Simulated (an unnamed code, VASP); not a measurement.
# Fe: VASP beside the unnamed code

```
Fe
1.0
     2.42890    0.00000    0.00000
    -1.21445    2.10349    0.00000
     0.00000    0.00000    3.84165
Fe
2
Direct
  0.33333 0.66667 0.25000
  0.66667 0.33333 0.75000
```

Alike in both runs: functional PBEsol; k mesh 18 × 18 × 12; occupations gaussian, width 0.1 eV; no spin polarisation.

The unnamed code relaxed the structure, and its values are those at the end. VASP's run is a single point on that final structure, the one shown.

|  | VASP | unnamed code |
| --- | --- | --- |
| version | VASP 6.6.1 | unnamed code |
| potentials or method | VASP PAW PBE potentials, release 64 (Fe) | scalar-relativistic, plane waves, PAW |
| plane-wave cutoff (eV) | 520 | 420 |
| valence electrons in the cell | 16 | 32 |

|  | VASP | unnamed code | unnamed code less VASP |
| --- | --- | --- | --- |
| gap on the k mesh at the Fermi level (eV) | none | none | - |
| pressure (GPa) | -0.5 | 0.0 | +0.46 |

A gap of «none» marks a metal or a gap that the smearing closes. The two sets of potentials don't hold the same shells in valence.

Caveats: the PAW data sets were made with another functional, which shifts forces and pressure a little (VASP); the run has no spin polarisation. Spin polarisation is off, so any magnetic state and its effect on volume and gap are missing.

Time and hardware:

|  | VASP | unnamed code |
| --- | --- | --- |
| wall time | not given | 21 s |
| run on | 1 core | 1 thread |
| processor | Intel Xeon Platinum 8259CL (Skylake/Cascade Lake) | Arm Neoverse V2 |
| launch command | `mpirun -np 1 vasp_std > vasp.out` | `dft run input.yaml --threads 1 --pin off --max-ram 2560MiB --backend cpu --events-out ev --progress --plain --runs-dir out` |

Each time is that of a single run on a shared host, so it is rough. The unnamed code's time covers its whole relaxation, of 4 steps. The unnamed code was a development build. These times show the scale of the cost.
